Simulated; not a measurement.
# ZrO2: random displacements

This session takes ZrO2 and sets out to compute energies and forces of randomly disturbed cells.

The COD entry's cell or inner coordinates are ideal or old and differ from later refinements, so a difference from it is no clean test against experiment.

Computed with an electronic-structure code (DFT r2SCAN, scalar-relativistic, plane waves, PAW, unless a step's input says otherwise).

## (1) The structure to begin with

The structure is cubic, space group Fm-3m (No. 225). The conventional cell has a = 5.070 Å, b = 5.070 Å, c = 5.070 Å, α = 90.00°, β = 90.00°, γ = 90.00°. Around Zr (site symmetry m-3m) lie 8 O at 2.20 Å. O (site symmetry -43m) is surrounded by 4 Zr at 2.20 Å.

Structure file:

```
CELL_PARAMETERS angstrom
5.07000 0.00000 0.00000
0.00000 -5.07000 0.00000
0.00000 0.00000 -5.07000
ATOMIC_POSITIONS crystal
Zr 0.00000 0.50000 0.50000
Zr 0.50000 0.00000 0.50000
Zr 0.50000 0.50000 0.00000
Zr 0.00000 0.00000 0.00000
O 0.25000 0.25000 0.25000
O 0.75000 0.75000 0.25000
O 0.75000 0.25000 0.75000
O 0.25000 0.75000 0.75000
O 0.75000 0.75000 0.75000
O 0.25000 0.25000 0.75000
O 0.25000 0.75000 0.25000
O 0.75000 0.25000 0.25000
```

No relaxation comes first: the listed cell is the starting point.

## (2) Zero of energy

The reference gives a free energy of -21352.2236 eV, pressure 3.01 GPa, largest force 0.000 eV/Å and gap on the mesh 3.92 eV. It was computed beforehand with the settings of the runs below.

## (3) Setting up random displacements

All atoms are moved at random with no net shift, in some cells together with a random strain.

## (4) Point rms move = 0.046 Å

Contents of input.yaml:

```yaml
crystal:
  lattice:
    - [5.0863699781, 0.0423871732, -0.208816288]
    - [-0.0423871732, -4.9264676752, -0.0636488117]
    - [0.208816288, -0.0636488117, -5.3356773046]
  atoms:
    - { symbol: Zr, position: [-0.00263385, 0.5050430196, 0.4991289395] }
    - { symbol: Zr, position: [0.5044197784, 0.0012484912, 0.4964740191] }
    - { symbol: Zr, position: [0.506996448, 0.4972306721, 0.0011061731] }
    - { symbol: Zr, position: [-0.0080135366, 0.0045503094, 0.0028278395] }
    - { symbol: O, position: [0.2416217396, 0.2484423742, 0.2421330819] }
    - { symbol: O, position: [0.7455198977, 0.737085557, 0.2544114647] }
    - { symbol: O, position: [0.740424215, 0.2542568027, 0.7592394361] }
    - { symbol: O, position: [0.2518930687, 0.7509326759, 0.7471754342] }
    - { symbol: O, position: [0.7542317962, 0.7474688546, 0.7503705183] }
    - { symbol: O, position: [0.2536965425, 0.2495662554, 0.7552565427] }
    - { symbol: O, position: [0.2555423436, 0.75725672, 0.2453628766] }
    - { symbol: O, position: [0.7563015569, 0.2469182679, 0.2465136743] }
basis:
  ecutwfc: 500
kpoints:
  mp_grid: { grid: [6, 6, 6] }
hamiltonian:
  xc: r2scan
scf:
  occupations: { method: gaussian, width: 0.05 }
output:
  forces: true
  stress: true
  eigenvalues: true
```

Launch:

```sh
$ dft run input.yaml --threads 2 --pin off --max-ram 5120MiB --backend cpu --events-out ev --progress --plain --runs-dir out
```

What it wrote (excerpt; [...] marks lines left out):

```text
Warning: RAYON_NUM_THREADS=2 ignored (pool sized by the plan → 2); use --threads N
[...]
Pseudopotentials: kind: paw
Pseudopotential: Zr, paw, valence charge 12, recommended cutoff 500 eV (meta_gga), Zr.paw
Pseudopotential: O, paw, valence charge 6, recommended cutoff 500 eV (meta_gga), O.paw
Functional definition: r2SCAN
[...]
Crystal: 12 atoms, lattice volume = 133.454 Å³
Basis set: ecut = 500 eV, 3379 PW (Γ), exchange–correlation on 160×144×160 points (64 copies of the dense FFT grid, shifted against one another)
Bands: 60, of which v1, the nominal top of the filled ones, is band 48 counted from 1 (47 counted from 0)
Symmetry: 1 space group operations
Space group: P1 (ITA 1), of the structure as read, at distance tolerance 5.1e-5 Å
k-points: 112 of 216 (time reversal used)
[...]
SCF iter   1: F=—  HF=-21350.945783 eV  |F-HF|=—  |Δ(HF+E_count)|=         —  Δρ=1.66e-2  dr2=4.61e-1  dr2_τ=7.68e-1  ethr=1.77e-3  ⟨swp⟩=6.3  Hψ=24279  notcnv=0  defer=1
[...]
SCF iter   8: F=-21351.194837 eV  HF=-21351.194837 eV  |F-HF|=2.30e-8  |Δ(HF+E_count)|=   9.95e-8  Δρ=5.45e-6  dr2=3.38e-8  dr2_τ=2.95e-9  ethr=1.04e-10  ⟨swp⟩=8.8  Hψ=26932  notcnv=0
[...]
SCF converged after 8 iterations
Free energy (F): -21351.194837 eV
[...]
E sigma→0 (E₀):  -21351.194837 eV
Fermi energy:    13.635565 eV
[...]
--- Forces (eV/Å), atoms counted from 1 ---
  atom   1  Zr     1.00984270    -0.09196880    -0.22859741
  atom   2  Zr    -1.18523489     0.37094740    -0.65397222
  atom   3  Zr    -1.24779519    -0.22975361     0.14263184
  atom   4  Zr     1.31142072     0.29433425     0.62417466
  atom   5  O      0.43449385     0.00625508    -0.81009898
  atom   6  O      0.23967172    -0.08021099    -0.15415322
  atom   7  O      0.67070243     0.99472541     0.61715354
  atom   8  O     -0.13626262     0.57982594     0.12389228
[...]
--- Stress (GPa, compression-positive) ---
        1.280970      -1.015033       6.571476
       -1.015033      15.465401      -0.823479
        6.571477      -0.823479     -19.901065
  P = ⅓ Tr σ = -1.0516 GPa (-10.516 kbar)
--- Band table (eV; the first three rows and the last of 112) ---
[...]
```

It took 56 s on 2 threads of Oxide Virtual Turin-like (Zen 5), shared host; peak memory 1.1 GiB.

## (5) Point rms move = 0.249 Å

Contents of input.yaml:

```yaml
crystal:
  lattice:
    - [5.0798920389, 0.0125377776, 0.0734366983]
    - [-0.0125377776, -4.9314639588, -0.2402829053]
    - [-0.0734366983, -0.2402829053, -5.0579534733]
  atoms:
    - { symbol: Zr, position: [-0.0042923684, 0.4843829413, 0.4388104967] }
    - { symbol: Zr, position: [0.5185043952, 0.0024005381, 0.5078401184] }
    - { symbol: Zr, position: [0.5001008634, 0.530907062, 0.0096253675] }
    - { symbol: Zr, position: [-0.0356983792, 0.0449529696, -0.0170396639] }
    - { symbol: O, position: [0.301042056, 0.2337285628, 0.2534663209] }
    - { symbol: O, position: [0.7229152267, 0.7255889373, 0.2774078978] }
    - { symbol: O, position: [0.786895039, 0.2317913952, 0.7649900939] }
    - { symbol: O, position: [0.2231548592, 0.7569967984, 0.714232309] }
    - { symbol: O, position: [0.7511865741, 0.7864580126, 0.7343370417] }
    - { symbol: O, position: [0.2071013363, 0.2471726095, 0.7443439757] }
    - { symbol: O, position: [0.2420917763, 0.6945202904, 0.2974789039] }
    - { symbol: O, position: [0.7869986212, 0.2610998829, 0.2745071384] }
basis:
  ecutwfc: 500
kpoints:
  mp_grid: { grid: [6, 6, 6] }
hamiltonian:
  xc: r2scan
scf:
  occupations: { method: gaussian, width: 0.05 }
output:
  forces: true
  stress: true
  eigenvalues: true
  write_density: true
  write_potential: true
  elf: true
  volumetric_format: npy
```

Launch:

```sh
$ dft run input.yaml --threads 2 --pin off --max-ram 5120MiB --backend cpu --events-out ev --progress --plain --runs-dir out
```

What it wrote:

```text
Warning: RAYON_NUM_THREADS=2 ignored (pool sized by the plan → 2); use --threads N
Engine: dft, x86_64-unknown-linux-gnu
[... 4 set-up lines as earlier in the session ...]
  parameter k0 = 0.174
  parameter k1 = 0.065
  parameter a1 = 4.9479
  exchange = r2scan_x(k0 = k0, k1 = k1, a1 = a1)
  correlation = r2scan_c
Crystal: 12 atoms, lattice volume = 126.388 Å³
Basis set: ecut = 500 eV, 3205 PW (Γ), exchange–correlation on 160×160×160 points (64 copies of the dense FFT grid, shifted against one another)
Bands: 60, of which v1, the nominal top of the filled ones, is band 48 counted from 1 (47 counted from 0)
[... 1 set-up line as earlier in the session ...]
Space group: P1 (ITA 1), of the structure as read, at distance tolerance 5.0e-5 Å
k-points: 112 of 216 (time reversal used)
Non-local potential: Zr, projectors of the file, l = 0: 3, l = 1: 2, l = 2: 2, l = 3: 2
Non-local potential: O, projectors of the file, l = 0: 2, l = 1: 2, l = 2: 1
PAW form: soft (Blöchl's): semilocal exchange-correlation on the pseudo side does not see the compensation charge
PAW frozen core: Zr, regenerated for the run's functional (the file was generated under x = pbe(κ = 0.804, μ = 0.2195149727645171), c = pbe(β = 0.06672455060314922))
PAW frozen core: O, regenerated for the run's functional (the file was generated under x = pbe(κ = 0.804, μ = 0.2195149727645171), c = pbe(β = 0.06672455060314922))
PAW one-centre angular grid: Zr, 590 points (default); XC on 160 Gauss nodes
PAW one-centre angular grid: O, 302 points (default); XC on 160 Gauss nodes
Initial density: superposition of atomic densities (neutral atoms: chi_scale 0, normalization atom), corrected by the library's trained network
Initial wavefunctions: pseudopotential atomic-orbital guess
Functional: x = r2scan, c = r2scan; τ floored in thin density (d = 2e-4 eV/Å³)
SCF iter   1: F=—  HF=-21342.705537 eV  |F-HF|=—  |Δ(HF+E_count)|=         —  Δρ=1.58e-2  dr2=3.84e-1  dr2_τ=1.21e0  ethr=1.77e-3  ⟨swp⟩=6.0  Hψ=24116  notcnv=0  defer=16
preconditioner: auto → Resta (q_TF=auto, 2.606 Å⁻¹)  ε∞=3.9  [insulator: Δε(μ)=2.883 eV  Ē_g=18.172 eV  σ=0.050 eV  W_gap=1.00  n_scr=32 (ndim 8)  ℏωp=31.0 eV  f_vac=0.018  D(μ)=0.00/eV (n_scr^D=0)  ε∞_Penn≈3.9]
SCF iter   2: F=—  HF=-21343.075469 eV  |F-HF|=—  |Δ(HF+E_count)|=   3.70e-1  Δρ=7.29e-3  dr2=3.11e-2  dr2_τ=1.35e-2  ethr=4.00e-4  ⟨swp⟩=2.0  Hψ=11925  notcnv=0  defer=712
SCF iter   3: F=—  HF=-21343.075715 eV  |F-HF|=—  |Δ(HF+E_count)|=   2.46e-4  Δρ=3.19e-3  dr2=6.54e-3  dr2_τ=1.10e-3  ethr=3.24e-5  ⟨swp⟩=2.6  Hψ=11099  notcnv=0  defer=712
SCF iter   4: F=—  HF=-21343.075959 eV  |F-HF|=—  |Δ(HF+E_count)|=   2.44e-4  Δρ=1.04e-3  dr2=8.79e-4  dr2_τ=2.10e-4  ethr=6.81e-6  ⟨swp⟩=2.0  Hψ=9570  notcnv=0  defer=712
SCF iter   5: F=—  HF=-21343.075941 eV  |F-HF|=—  |Δ(HF+E_count)|=   1.83e-5  Δρ=2.73e-4  dr2=5.40e-5  dr2_τ=1.02e-5  ethr=9.15e-7  ⟨swp⟩=2.0  Hψ=8889  notcnv=0  defer=712
SCF iter   6: F=—  HF=-21343.075968 eV  |F-HF|=—  |Δ(HF+E_count)|=   2.76e-5  Δρ=9.62e-5  dr2=8.97e-6  dr2_τ=1.75e-6  ethr=5.63e-8  ⟨swp⟩=2.0  Hψ=10709  notcnv=0  defer=712
SCF iter   7: F=—  HF=-21343.075968 eV  |F-HF|=—  |Δ(HF+E_count)|=   1.38e-7  Δρ=2.61e-5  dr2=5.41e-7  dr2_τ=1.09e-7  ethr=9.34e-9  ⟨swp⟩=2.0  Hψ=9373  notcnv=0  defer=712
SCF iter   8: F=-21343.075968 eV  HF=-21343.075968 eV  |F-HF|=3.97e-8  |Δ(HF+E_count)|=   2.49e-7  Δρ=9.03e-6  dr2=8.69e-8  dr2_τ=1.07e-8  ethr=1.04e-10  ⟨swp⟩=15.7  Hψ=51410  notcnv=0
SCF 1 converged in 8 iterations: F = -21343.075968 eV  dr2 = 8.69e-8
SCF converged after 8 iterations
Free energy (F): -21343.075968 eV
Harris-Foulkes:  -21343.075968 eV  (|F-HF|=3.97e-8)
Internal energy: -21343.075968 eV  (E = F + TS)
E sigma→0 (E₀):  -21343.075968 eV
Fermi energy:    14.807322 eV
--- Per-component energies (eV) ---
  E_band       = -263.293875
  E_kinetic    = 2811.151862
  E_local      = -4802.755812  (includes V_loc(G=0)·N_el)
  E_nonlocal   = 684.353211
  E_hartree    = 1639.568812
  E_xc         = -1232.961687
  E_vxc        = -1721.184809  (∫ρ·V_xc dr)
  E_paw        = -13164.547435  (= ΣΔE_a)
  E_vpaw       = -618.315508  (= ΣTr[D̂ρ^β])
  E_aug_tail   = 0.008374  (compensation charges beyond the density's cutoff)
  E_vtau       = 104.301025  (kinetic-family band-sum trace: ∫τ·v_τ [+ j·A + Jᵃ·Aᵃ] dr)
  E_ewald      = -7276.978800
  E_core_change = -0.914494  (= ΣΔE_core)
  E_smearing   = -0.000000  (= −TS)
  E_closure    = -0.000000  (closes the sum)
  Σ components = -21343.075968   (vs F -21343.075968, Δ=0.00e0)
--- Forces (eV/Å), atoms counted from 1 ---
  atom   1  Zr     3.44760075    -0.75641639   -10.10962216
  atom   2  Zr    -4.06197267     0.88474823    -0.72863815
  atom   3  Zr    -3.11675145    -0.14481408     1.53892891
  atom   4  Zr     9.10332586     9.11966332    -7.26522671
  atom   5  O     -1.87306346    -0.21250726     2.64088432
  atom   6  O     -1.74229305    -3.42826327     2.96557127
  atom   7  O    -11.48335451    -9.25947815     6.87711157
  atom   8  O      2.43560125    -0.21513195    -4.09827182
  atom   9  O      0.84186176     4.39660847    -3.80872069
  atom  10  O      5.03443629    -0.89076978     0.04297216
  atom  11  O      5.41637658    -5.18691039     6.73477752
  atom  12  O     -4.00176856     5.69342082     5.21019323
  max |Σ_I F_I| component: 1.50e-4 eV/Å
--- Stress (GPa, compression-positive) ---
       44.029787      -0.418227     -15.145619
       -0.418231      54.345688     -14.305059
      -15.145625     -14.305060      39.230818
  P = ⅓ Tr σ = 45.8688 GPa (458.688 kbar)
--- Band table (eV; the first three rows and the last of 112) ---
  k-point 0: bands = ["-37.4124", "-36.5865", "-36.3113", "-35.5973", "-16.0249", "-15.2942", "-15.2040", "-14.9163", "-14.5428", "-14.4524", "-14.1031", "-13.9847", "-13.8175", "-13.6693", "-13.3582", "-13.2601", "-6.8611", "-5.9561", "-5.6757", "-5.1739", "-4.1762", "-4.0283", "-3.8606", "-3.5422", "5.5201", "6.0796", "6.1158", "6.6202", "6.6697", "6.9119", "8.2089", "8.7518", "8.9548", "9.1172", "9.3998", "9.5157", "9.5989", "9.7173", "10.3911", "10.6489", "10.8269", "11.1301", "11.6716", "11.8372", "12.1140", "12.5270", "12.7648", "13.5377", "16.0770", "16.4713", "17.1403", "17.7726", "18.1289", "18.3240", "18.5572", "18.6880", "18.8006", "18.9298", "19.3732", "19.5197"]
  k-point 1: bands = ["-37.4122", "-36.5861", "-36.3115", "-35.5978", "-16.0049", "-15.2539", "-15.1774", "-14.9274", "-14.5627", "-14.4974", "-14.1080", "-13.9812", "-13.8195", "-13.6877", "-13.3970", "-13.2602", "-6.7141", "-5.9404", "-5.5992", "-5.1120", "-4.3128", "-4.1111", "-3.9139", "-3.5755", "5.6553", "6.1502", "6.2532", "6.7101", "6.8426", "7.1151", "8.0910", "8.3748", "8.7854", "9.1351", "9.3375", "9.4654", "9.5889", "9.7269", "10.3958", "10.6637", "10.8148", "11.0683", "11.5857", "11.8269", "12.0305", "12.4429", "12.6419", "13.4847", "16.0902", "16.5257", "17.2400", "17.7677", "18.1054", "18.4123", "18.5733", "18.7003", "18.9404", "19.1211", "19.4761", "19.6623"]
  k-point 2: bands = ["-37.4117", "-36.5854", "-36.3119", "-35.5989", "-15.9622", "-15.1883", "-15.0781", "-14.9433", "-14.6349", "-14.6003", "-14.1148", "-13.9626", "-13.8285", "-13.7343", "-13.4668", "-13.2603", "-6.3602", "-5.8949", "-5.4272", "-4.9853", "-4.6462", "-4.2835", "-4.0495", "-3.6418", "6.0246", "6.3675", "6.5030", "6.9172", "7.2801", "7.4910", "7.8148", "8.0299", "8.4565", "8.7006", "9.1354", "9.3464", "9.6147", "9.8151", "10.1163", "10.3669", "10.9925", "11.1447", "11.3574", "11.7417", "11.9939", "12.1702", "12.5856", "13.4245", "16.0963", "16.6699", "17.4096", "17.8051", "18.0171", "18.4190", "18.7167", "18.9176", "19.1382", "19.2866", "19.5628", "19.8346"]
  k-point 111: bands = ["-37.4108", "-36.5839", "-36.3124", "-35.6002", "-16.0213", "-15.3588", "-15.1370", "-14.9389", "-14.6869", "-14.3744", "-14.1497", "-13.9244", "-13.8079", "-13.6765", "-13.3714", "-13.2293", "-6.3364", "-6.2048", "-5.8617", "-5.2580", "-4.2313", "-4.0584", "-3.8259", "-3.6142", "6.6187", "6.8045", "7.0331", "7.2060", "7.3118", "7.5581", "8.0728", "8.1808", "8.8732", "9.0470", "9.2791", "9.4661", "9.7245", "9.8644", "10.2053", "10.4107", "10.5318", "10.6994", "10.8605", "11.0687", "11.2569", "11.5333", "11.6537", "11.9922", "16.5014", "16.9119", "17.2387", "17.5230", "17.7999", "18.0550", "18.4581", "18.7071", "18.9283", "19.0825", "19.3245", "19.6523"]
```

Run time: 59 s. Hardware: 2 threads of Oxide Virtual Turin-like (Zen 5), shared host; peak memory 1.2 GiB.

Density in a lattice plane of the grid's cell (edges 5.08 and 5.06 Å, at 0.232 of the third edge), which holds O.

Ten even steps from ' ' (0.07 e/Å³) to '@' (7.21 e/Å³):
```
                                            ....
        ......                    ....::......  
    ..::----::..                ..::==++==--..  
    ..==**##**--..              ::++%%@@%%==::  
    ::++%%@@%%++::              ::++%%@@%%++::  
    ::==##%%**==..              ..--**##++--..  
    ..::--==--::                  ..::::::..    
        ......                                  
                                                
                                                
                                                
            ........              ..::::::..    
          ..--====::..          ..--++**++::..  
        ..--**%%%%++::          ::++%%@@##==..  
        ..==##@@@@**::..        ::++##%%##==..  
        ..--**####==::          ..--==++==::..  
          ..::----::..            ....::....    
              ....                              
                                                
                                              ..
```
Columns run along the first of these edges and rows up along the second, over one cell in 24 and 20 even steps from the bottom left corner. Atoms in the plane (fractional): O at (0.30, 0.25), O at (0.79, 0.76), O at (0.21, 0.74), O at (0.79, 0.27).

ELF in the same plane.

Ten even steps from ' ' (0.02) to '@' (0.82):
```
==::....------::....          ::==++++==--::--==
::..::++##%%%%##**==::      ::++%%@@@@%%##++--::
  ::**@@@@@@@@@@@@##==..  ..==##@@@@@@@@@@%%++::
  --%%@@%%##%%@@@@%%++..  ..++%%@@%%**++##@@%%--
  ++@@@@**==**@@@@@@**::  ..++%%@@%%++==**@@%%--
..++@@@@##**##@@@@%%++..  ..==%%@@@@%%%%@@@@%%::
  ==%%@@@@@@@@@@@@**--      ::++%%@@@@@@@@@@++..
  ::**%%@@@@%%##++--..        ::==**####**==::  
    ::--======::..      ..      ....::::..      
                        ....          ..        
        ..::--====--......      ::==****++==::  
      ..==##%%@@%%##++::      ::**%%@@@@@@%%++::
..  ..==%%@@@@@@@@@@%%++..  ..++@@@@@@@@@@@@%%++
::  ::**@@@@%%**##@@@@##::  ::##@@@@**++##@@@@##
::  ::##@@@@**==++%%@@%%--  ::##@@@@##++##@@@@##
..  ::##@@@@%%####@@@@%%--  ::**@@@@@@%%@@@@%%++
    ..++%%@@@@@@@@@@@@**::  ..==%%@@@@@@@@##==::
..    ::==##%%%%%%%%**--..    ::==******==::....
--::..  ..::--====--::..        ............::--
++--..                                    ..--++
```
Columns run along the first of these edges and rows up along the second, over one cell in 24 and 20 even steps from the bottom left corner. Atoms in the plane (fractional): O at (0.30, 0.25), O at (0.79, 0.76), O at (0.21, 0.74), O at (0.79, 0.27).

Both are smooth fields of the valence electrons: close to the nuclei they are not physical.

Maxima of ELF outside the ion cores: 0.85 in the shell around O, 0.5 Å from O; 0.84 beside O, off the lines to its neighbours, 0.6 Å from O.

## (6) At rms move = 0.152 Å

Contents of input.yaml:

```yaml
crystal:
  lattice:
    - [4.8233704799, 0.1190415686, -0.0570664921]
    - [-0.1190415686, -5.0201924459, 0.0572756221]
    - [0.0570664921, 0.0572756221, -4.8032187255]
  atoms:
    - { symbol: Zr, position: [-0.0024034438, 0.5208872109, 0.5209656668] }
    - { symbol: Zr, position: [0.475681994, -0.0098283539, 0.4906843524] }
    - { symbol: Zr, position: [0.48879511, 0.4714204136, -0.0103517654] }
    - { symbol: Zr, position: [-0.0182155169, 0.0189452464, 0.007380124] }
    - { symbol: O, position: [0.2642200007, 0.2701749406, 0.2483458507] }
    - { symbol: O, position: [0.7558931931, 0.7536094763, 0.2219097331] }
    - { symbol: O, position: [0.7398930747, 0.2303948848, 0.7534815666] }
    - { symbol: O, position: [0.2535157029, 0.7655979124, 0.7534011052] }
    - { symbol: O, position: [0.7756849524, 0.7307886099, 0.7481798055] }
    - { symbol: O, position: [0.254719662, 0.2260471351, 0.7290166995] }
    - { symbol: O, position: [0.2868757997, 0.7549380507, 0.2599462911] }
    - { symbol: O, position: [0.7253394711, 0.2670244732, 0.2770405704] }
basis:
  ecutwfc: 500
kpoints:
  mp_grid: { grid: [6, 6, 6] }
hamiltonian:
  xc: r2scan
scf:
  occupations: { method: gaussian, width: 0.05 }
output:
  forces: true
  stress: true
  eigenvalues: true
```

Launch:

```sh
$ dft run input.yaml --threads 2 --pin off --max-ram 5120MiB --backend cpu --events-out ev --progress --plain --runs-dir out
```

What it wrote (excerpt; [...] marks lines left out):

```text
Warning: RAYON_NUM_THREADS=2 ignored (pool sized by the plan → 2); use --threads N
[...]
[... 4 set-up lines as earlier in the session ...]
[...]
Crystal: 12 atoms, lattice volume = 116.207 Å³
Basis set: ecut = 500 eV, 2951 PW (Γ), exchange–correlation on 144×160×144 points (64 copies of the dense FFT grid, shifted against one another)
Bands: 60, of which v1, the nominal top of the filled ones, is band 48 counted from 1 (47 counted from 0)
[... 1 set-up line as earlier in the session ...]
Space group: P1 (ITA 1), of the structure as read, at distance tolerance 4.9e-5 Å
k-points: 112 of 216 (time reversal used)
[...]
SCF converged after 8 iterations
Free energy (F): -21347.448054 eV
[...]
E sigma→0 (E₀):  -21347.448054 eV
Fermi energy:    16.174646 eV
[...]
--- Forces (eV/Å), atoms counted from 1 ---
  atom   1  Zr     0.74360532     2.08683949     3.14809026
  atom   2  Zr     4.25090062    -1.43789875    -0.36304595
  atom   3  Zr     1.95834158    -2.72355317     0.10497797
  atom   4  Zr     0.34363953     0.40785720    -0.37019765
  atom   5  O     -3.51752075     2.12745799    -0.16027526
  atom   6  O      1.35966954     0.33599982    -2.02247175
  atom   7  O      1.77353519    -0.23199784    -1.59200682
  atom   8  O      0.47538039     2.20183450    -2.70021512
[...]
--- Stress (GPa, compression-positive) ---
       59.519896     -10.648010       7.320242
      -10.648011      39.227860       6.605273
        7.320239       6.605272      60.843507
  P = ⅓ Tr σ = 53.1971 GPa (531.971 kbar)
--- Band table (eV; the first three rows and the last of 112) ---
[...]
```

It took 68 s on 2 threads of Oxide Virtual Turin-like (Zen 5), shared host; peak memory 1.1 GiB.

(Continued in part 2 of 2.)
